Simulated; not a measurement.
Structures of HfCl₄: which is lowest?

Plane-wave DFT with scalar-relativistic PAW potentials, cutoff 420 eV, Γ-centred meshes chosen by cell and gap, Gaussian smearing with energies taken to zero width. Every cell was relaxed (cell and atoms) in a run of its own, within the symmetry of its start. Functional: PBE.

Relaxed structures (starts from databases or built by putting these elements on another compound's sites):
A. I-43m, 5 atoms in the computed cell, a = 7.885 Å; sites (symmetry × multiplicity) Hf -43m × 2, Cl .3m × 8; start: built
B. P2/c, 10 atoms in the computed cell, a = 6.939 Å, b = 8.190 Å, c = 6.318 Å, β = 107.1°; sites (symmetry × multiplicity) Hf 2 × 2, Cl 1 × 4 + 1 × 4; start: database

Rank them by energy. Could pressure change the order?

| structure | group | E − E(lowest) (meV/atom) | V (Å³/atom) | gap on mesh (eV) |
| --- | --- | --- | --- | --- |
| B | P2/c | 0.0 | 34.32 | 4.17 |
| A | I-43m | 52 | 49.02 | 5.07 |

B is lowest, 52 meV/atom under A. The lowest is also the densest of these, so pressure wouldn't bring one of the others in at first order. Other structures may lie lower than all of these, and vibrations aren't counted.

Spin-orbit coupling is left out, which matters for the bands of heavy elements. Each cell of HfCl4 holds layers, chains or molecules, and where no dispersion correction was added their binding is poorly described.

Timing: of two timed runs behind this (PBE cell relaxation; inputs of 5 to 10 atoms), the shorter needed 18 s of wall time and the longer 97 s, on 1 to 2 threads of AMD EPYC (Zen 3) or AMD EPYC 7R43 (Zen 3). Launch command of the longer: `dft run input.yaml --threads 2 --pin off --max-ram 5120MiB --backend cpu --events-out ev --progress --plain --runs-dir out`. The hosts were shared, and the program was a development build.
